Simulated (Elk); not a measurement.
# DySb under changes of volume

One of the cells (29.701 Å³/atom); the others are scaled copies at fixed shape and fractional positions:

```
Dy Sb
1.0
     0.00000    3.09687    3.09687
     3.09687    0.00000    3.09687
     3.09687    3.09687    0.00000
Dy Sb
1 1
Direct
  0.00000 0.00000 0.00000
  0.50000 0.50000 0.50000
```

* Program: Elk 11.2.3 (patched build)
* Functional: PBE
* Potentials or basis: APW+lo converged
* rgkmax: 10
* k mesh: 8 × 8 × 8
* Occupations: fermi-dirac, width 0.05 eV
* Spin: collinear spin, ferromagnetic start
* Seed fields in the spheres: [5.0, 0.0] a.u.

```tsv
volume (Å³/atom)	energy over the lowest point (meV/atom)	moment (μB per cell)
27.372	?	?
27.954	233.27	4.88
28.536	0.00	4.84
29.701	202.32	4.86
30.283	200.09	4.86
30.866	201.34	4.85
```

What does the run at 27.372 Å³/atom give?

Energy over the lowest point 39.97 meV/atom; moment 4.86 μB per cell.

The energies don't lie on one smooth curve, so no fit is given. The run at 28.536 Å³/atom lies farthest off, from a change of basis, grid or state.

Energies are extrapolated to zero smearing.

Caveats: no other magnetic states were tried; the magnetic or orbital state may not be the lowest; without U or exact exchange the f levels are misplaced, which can close gaps and shift moments and volumes; some core charge leaks from the spheres.

Cost: 6 timed runs behind this (PBE equation of state; inputs of 2 atoms) took 1.7 to 2.4 min of wall time each (median 2.2 min), on 4 threads of Intel Xeon Platinum 8488C (Sapphire Rapids). Launch command: `OMP_NUM_THREADS=4 elk`. The hosts were shared with other jobs, which can slow a run.
